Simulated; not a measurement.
A relaxation computed with an electronic-structure code, from input to last step.

```yaml
crystal:
  lattice:
    - [3.1781186322, 0.0, 0.0]
    - [0.0, 3.1781186322, 0.0]
    - [0.0, 0.0, 5.0422840899]
  atoms:
    - { symbol: Zr, position: [0.0, 0.5, 0.0] }
    - { symbol: Zr, position: [0.5, 0.0, 0.5] }
    - { symbol: H, position: [0.0, 0.0, 0.75] }
    - { symbol: H, position: [0.0, 0.0, 0.25] }
basis:
  ecutwfc: 500
kpoints:
  mp_grid: { grid: [16, 16, 10] }
hamiltonian:
  xc: r2scan
scf:
  occupations: { method: gaussian, width: 0.1 }
output:
  forces: true
  stress: true
  eigenvalues: true
relax:
  adjacent_minimum: "off"
  f_tol: 0.008
  max_steps: 40
  cell: { stress_tol: 0.015, fix: [a, b, gamma] }
```

```bash
dft run input.yaml --threads 1 --pin off --max-ram 2560MiB --backend cpu --events-out ev --progress --plain --runs-dir out
```

These are results of DFT r2SCAN, scalar-relativistic, plane waves, PAW, not measurements.

Of 5 frames 4 are shown, positions in Å and forces in eV/Å; the SCF threshold varies from step to step. Steps run on the plane waves of an earlier cell, with a Pulay correction in the pressure. The basis is chosen afresh for the last frame, the zero of the energies, and at times for earlier ones too; energy and pressure can step there, also at an unchanged geometry. Where two frames share a geometry here, they differ by under 2 meV/atom and 0.3 GPa. The mark taken_back stands on steps that the optimiser undid.

```xyz
4
Lattice="3.1781 0.0000 0.0000 0.0000 3.1781 0.0000 0.0000 0.0000 5.0423" Properties=species:S:1:pos:R:3:forces:R:3 pbc="T T T" step=1 free_energy_over_end_meV_per_atom=0.43 pressure_GPa=3.32
Zr    0.0000    1.5891    0.0000    0.0000    0.0000    0.0000
Zr    1.5891    0.0000    2.5211    0.0000    0.0000    0.0000
H     0.0000    0.0000    3.7817    0.0000    0.0000    0.0000
H     0.0000    0.0000    1.2606    0.0000    0.0000    0.0000
4
Lattice="3.1781 0.0000 0.0000 0.0000 3.1781 0.0000 0.0000 0.0000 5.1475" Properties=species:S:1:pos:R:3:forces:R:3 pbc="T T T" step=2 free_energy_over_end_meV_per_atom=1.77 pressure_GPa=0.50 taken_back
Zr    0.0000    1.5891    0.0000    0.0000    0.0000    0.0000
Zr    1.5891    0.0000    2.5737    0.0000    0.0000    0.0000
H     0.0000    0.0000    3.8606    0.0000    0.0000    0.0000
H     0.0000    0.0000    1.2869    0.0000    0.0000    0.0000
4
Lattice="3.1781 0.0000 0.0000 0.0000 3.1781 0.0000 0.0000 0.0000 5.0786" Properties=species:S:1:pos:R:3:forces:R:3 pbc="T T T" step=3 free_energy_over_end_meV_per_atom=0.05 pressure_GPa=2.31
Zr    0.0000    1.5891    0.0000    0.0000    0.0000    0.0000
Zr    1.5891    0.0000    2.5393    0.0000    0.0000    0.0000
H     0.0000    0.0000    3.8089    0.0000    0.0000    0.0000
H     0.0000    0.0000    1.2696    0.0000    0.0000    0.0000
4
Lattice="3.1781 0.0000 0.0000 0.0000 3.1781 0.0000 0.0000 0.0000 5.0777" Properties=species:S:1:pos:R:3:forces:R:3 pbc="T T T" step=5 free_energy_over_end_meV_per_atom=0.00 pressure_GPa=2.34
Zr    0.0000    1.5891    0.0000    0.0000    0.0000    0.0000
Zr    1.5891    0.0000    2.5389    0.0000    0.0000    0.0000
H     0.0000    0.0000    3.8083    0.0000    0.0000    0.0000
H     0.0000    0.0000    1.2694    0.0000    0.0000    0.0000
```

Time: 2.4 min on 1 thread of Arm Neoverse V1 (shared host), peak memory 0.62 GiB.